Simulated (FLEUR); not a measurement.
Runs of FLEUR MaX-R8.1 (later development tree) on ScF3. The structure is cubic, space group Pm-3m (No. 221). The conventional cell has a = 4.012 Å, b = 4.012 Å, c = 4.012 Å, α = 90.00°, β = 90.00°, γ = 90.00°. Sc (site symmetry m-3m) has 6 F at 2.01 Å as nearest neighbours. F (site symmetry 4/mmm) has 2 Sc at 2.01 Å as nearest neighbours. 

```tsv
task	level	gmax	muffin-tin radii	max iterations	mixing factor	mixer	kmax	gap on the mesh (eV)	V0 of scaled cells (Å³/atom)	B0 (GPa)
band structure	Wu-Cohen GGA	15.3 1/bohr	Sc 1.99, F 1.52 bohr	60	0.05	Anderson	4.92 1/bohr	(a)	-	-
equation of state	Wu-Cohen GGA	15.7 1/bohr	Sc 1.93, F 1.48 bohr	-	-	-	5.08 1/bohr	-	16.28	96
equation of state	PBE	15.7 1/bohr	Sc 1.93, F 1.48 bohr	-	-	-	5.08 1/bohr	-	16.78	90
single point	PBE	15.7 1/bohr	Sc 1.93, F 1.48 bohr	60	0.05	Anderson	5.08 1/bohr	(b)	-	-
```

Alike in all rows: potentials or basis all-electron, FLAPW; no spin polarisation; cell as given; k mesh 7 × 7 × 7; smearing fermi-dirac 0.05 eV.

Task: Estimate the missing entries.

Result: (a) 6.32; (b) 6.37.

Caveats: an odd mesh through Γ misses points on the zone boundary, where band edges often lie (some runs).

Of two of the runs behind this (FLEUR; inputs of 4 atoms), the shorter took 2 min of wall time and the longer 2.3 min, on one thread of Arm Neoverse V1 or Arm Neoverse V2. Of these: PBE single point, 2 min. Launch command of the longer: `inpgen -f crystal.txt -profile fastHighL; fleur_MPI; fleur_MPI (bands)`. The hosts were shared with other jobs, which can slow a run.
